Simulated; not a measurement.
# NaH₄BrO₂ — quadrupolar parameters

The cell is a Materials Project structure (computed, not necessarily an observed phase), atoms as given.

```
CELL_PARAMETERS angstrom
6.64370 0.00000 0.00000
0.00000 10.47120 0.00000
-2.70581 0.00000 6.23901
ATOMIC_POSITIONS crystal
Na 0.01314 0.66772 0.95673
Na 0.98686 0.33228 0.04327
Na 0.98686 0.16772 0.54327
Na 0.01314 0.83228 0.45673
H 0.23481 0.96252 0.86516
H 0.76519 0.46252 0.63484
H 0.76519 0.03748 0.13484
H 0.23481 0.53748 0.36516
H 0.36483 0.01575 0.73499
H 0.63517 0.51575 0.76501
H 0.63517 0.98425 0.26501
H 0.36483 0.48425 0.23499
H 0.64151 0.78961 0.58456
H 0.35849 0.28961 0.91544
H 0.35849 0.21039 0.41544
H 0.64151 0.71039 0.08456
H 0.77457 0.59789 0.22285
H 0.22543 0.09789 0.27715
H 0.22543 0.40211 0.77715
H 0.77457 0.90211 0.72285
Br 0.29926 0.88539 0.21018
Br 0.70074 0.38539 0.28982
Br 0.70074 0.11461 0.78982
Br 0.29926 0.61461 0.71018
O 0.78337 0.01073 0.28030
O 0.20847 0.31418 0.82209
O 0.20847 0.18582 0.32209
O 0.79153 0.68582 0.17791
O 0.21663 0.51073 0.21970
O 0.21663 0.98927 0.71970
O 0.78337 0.48927 0.78030
O 0.79153 0.81418 0.67791
```

Atom numbers follow the list; atoms alike are taken as one site, whose name carries the number of the first.

Level of theory: DFT, PBE, plane waves and PAW, scalar-relativistic, 420 eV cutoff, Γ-centred 4×2×4 k-points, Fermi–Dirac smearing 0.02 eV.

Conventions: |V_zz| ≥ |V_yy| ≥ |V_xx|, η = (V_xx − V_yy)/V_zz, C_Q = eQV_zz/h. Directions are in the Cartesian axes of the cell vectors above, for the atom listed; none is given where the gradient is under 0.02 or η is above 0.95.

Task: Which values are expected at the nuclei?

Result: 

```
site  first atom                                               first shell  V_zz (10²¹ V/m²)     η  direction of V_zz (x, y, z)
  Na           1                   4 O at 2.41–2.50 Å, 2 Br at 3.03–3.04 Å             -0.61  0.63              0.29 -0.65 0.70
  H5           5                                             1 O at 0.99 Å              3.50  0.13             -0.29 -0.29 0.91
  H9           9                                             1 O at 0.99 Å              3.52  0.12               0.96 0.28 0.08
 H13          13                                             1 O at 0.98 Å              3.92  0.12               0.75 0.29 0.60
 H17          17                                             1 O at 0.99 Å              3.42  0.13              0.22 0.93 -0.30
  Br          21              3 H at 2.35–2.36 Å; also 2 Na at 3.03–3.04 Å              3.13  0.57              0.57 0.79 -0.23
 O25          25            2 H at 0.99 Å, angle 105°; also 2 Na at 2.41 Å            -14.08  0.80              -0.29 0.94 0.20
 O26          26  2 H at 0.98–0.99 Å, angle 103°; also 2 Na at 2.43–2.50 Å            -14.67  0.77              -0.48 0.37 0.79
```

At H5, H9, H13 and H17 V_zz points along its bond to O (within 2°) in each case.

The lattice is static: at room temperature water may turn and average the couplings of its hydrogen.

Timing: a run of the calculation behind this (32 atoms in its input) took 95 s (wall time) on one thread of Arm Neoverse V1. Command: `dft run input.yaml --threads 1 --pin off --max-ram 2560MiB --backend cpu --events-out ev --progress --plain --runs-dir out`. The host was shared, so the time is rough. The program was a development build.
